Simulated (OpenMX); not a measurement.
Set up this calculation in OpenMX 3.8.5, as an ASE script.

| Property | Result |
| --- | --- |
| Task | single point |
| Functional | PBE |
| Potentials or basis | OpenMX 2013 PBE set, Ir7.0-s3p2d2f1, Al7.0-s2p2d1, grid cutoff 400 Ry |
| k mesh | 7 × 7 × 7 |
| Occupations | fermi-dirac, width 0.05 eV |
| Spin | no spin polarisation |
| Mixing scheme | rmm-diisk |
| SCF threshold | 1e-08 Ha |
| Solver | band |
| Max SCF cycles | 100 |

The structure of AlIr lies in AlIr.cif:

```cif
data_AlIr
_cell_length_a 2.99455485
_cell_length_b 2.99455485
_cell_length_c 2.99455485
_cell_angle_alpha 90.00000000
_cell_angle_beta 90.00000000
_cell_angle_gamma 90.00000000
_space_group_name_H-M_alt 'P1'
_space_group_name_Hall 'P 1'
_space_group_IT_number 1
loop_
_space_group_symop_operation_xyz
'x,y,z'
loop_
_atom_site_label
_atom_site_type_symbol
_atom_site_symmetry_multiplicity
_atom_site_Wyckoff_symbol
_atom_site_fract_x
_atom_site_fract_y
_atom_site_fract_z
_atom_site_occupancy
Ir1 Ir 1 a 0.5000000000 0.5000000000 0.5000000000 1
Al1 Al 1 a 0.0000000000 0.0000000000 0.0000000000 1
```

The cell comes from a database or a generator and needn't be the stable form of this composition.

One way to write it, as run:

run.py

```python
from ase.io import read
from ase.calculators.openmx import OpenMX

atoms = read('AlIr.cif')

def calculator():
    omx = OpenMX(
        label='AlIr',
        command='openmx',
        nohup=True,
        xc='GGA-PBE',
        kpts=(7, 7, 7),
        system_currentdirectory='./',
        data_path='./DFT_DATA13',
        level_of_fileout=0,
        definition_of_atomic_species=[['Ir', 'Ir7.0-s3p2d2f1', 'Ir_PBE13'], ['Al', 'Al7.0-s2p2d1', 'Al_PBE13']],
        atoms_speciesandcoordinates_unit='Ang',
        atoms_speciesandcoordinates=[['1', 'Ir', '0', '0', '0', 7.5, 7.5], ['2', 'Al', '0', '0', '0', 1.5, 1.5]],
        scf_spinpolarization='off',
        scf_electronictemperature=580.226,
        scf_energycutoff=400.0,
        scf_maxiter=100,
        scf_eigenvaluesolver='band',
        scf_mixing_type='rmm-diisk',
        scf_init_mixing_weight=0.05,
        scf_min_mixing_weight=0.001,
        scf_max_mixing_weight=0.3,
        scf_mixing_history=25,
        scf_mixing_startpulay=8,
        scf_criterion=1e-08,
    )
    return omx

atoms.calc = calculator()
print('stress_eV_A3', atoms.get_stress().round(8).tolist())
print('forces_eV_A', atoms.get_forces().round(6).tolist())
print('energy_eV', round(atoms.get_potential_energy(), 6))
```

Potentials or basis: OpenMX 2013 PBE set, Ir7.0-s3p2d2f1, Al7.0-s2p2d1, grid cutoff 400 Ry.

Run with:

```console
$ python run.py > run.log
```

It gave:

The pressure is 5.5 GPa, the band gap on the k mesh is none (metal or under the smearing width) and the mulliken charges are Ir -0.54; Al +0.54 e.

Caveat: Mulliken charges move with the basis; the basis of atomic orbitals isn't converged, which shifts pressures, moduli and gaps.

It took 120 s on 1 thread of Arm Neoverse V2, on a shared host, peak memory 0.86 GiB.
